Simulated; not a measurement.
Runs of the program on LaTe2. It takes space group P4/nmm (No. 129, tetragonal). Conventional cell: a = 4.556 Å, b = 4.556 Å, c = 9.176 Å, α = 90.00°, β = 90.00°, γ = 90.00°. La (site symmetry 4mm) has 9 Te at 3.32 to 3.40 Å as nearest neighbours. Around Te (site symmetry 4mm) lie 5 La at 3.32 to 3.33 Å. Te (site symmetry -4m2) is surrounded by 4 Te at 3.22 Å and 4 La at 3.40 Å.

| task | level | spin | cell | k mesh | points for each segment of the path | gap on the mesh (eV) | pressure (GPa) | relaxed volume (Å³/atom) | largest force (eV/Å) |
| --- | --- | --- | --- | --- | --- | --- | --- | --- | --- |
| band structure | LDA | SOC, no magnetisation | as given | 5 × 5 × 3 | 14 | none | -3.3 | - | 0.11 |
| band structure | LDA | off | as given | 6 × 6 × 3 | 14 | none | (b) | - | 0.12 |
| relaxation of cell and atoms | PBEsol | off | relaxed | 6 × 6 × 3 | - | none | 0.0 | 30.68 | - |
| relaxation of cell and atoms | LDA | off | relaxed | 6 × 6 × 3 | - | - | 0.0 | 29.99 | - |
| band structure | PBEsol | off | as given | 6 × 6 × 3 | 14 | none | (a) | - | 0.12 |

Alike in all rows: potentials or basis built-in PAW; cutoff (eV) 420; smearing fermi-dirac 0.05 eV.

Question: Estimate the missing entries.

Answer: (a) -1.9; (b) -3.2.

Caveats: the PAW data sets come from PBE, with cores solved anew for the run's functional, which leaves a small shift of forces and pressure; spin-orbit coupling is left out, which moves the levels of the heavy elements (some runs); the plane-wave basis is chosen anew once the cell has moved, so the energies of steps on either side of that aren't comparable (some runs).

A k mesh can miss the band edges, and rows without SOC leave out spin-orbit coupling on La, Te.

A gap of «none» marks a metal or a gap under the smearing width.

Runs at the PBE level aren't shown here.

Wall time of the runs with 6 atoms in the input: LDA band structure, 5.8 s; PBEsol band structure, 6.9 s; LDA cell relaxation, 8.4 s; PBEsol cell relaxation, 10 s; LDA band structure with spin-orbit coupling, 2.6 min. They ran on 2 threads of AMD EPYC 9R05 (Zen 5). Launch command: `dft run input.yaml --threads 2 --pin off --max-ram 5632MiB --backend cpu --events-out ev --progress --plain --runs-dir out`. The times give a sense of scale, and aren't a controlled comparison. The hosts were shared with other jobs. The program was a development build.
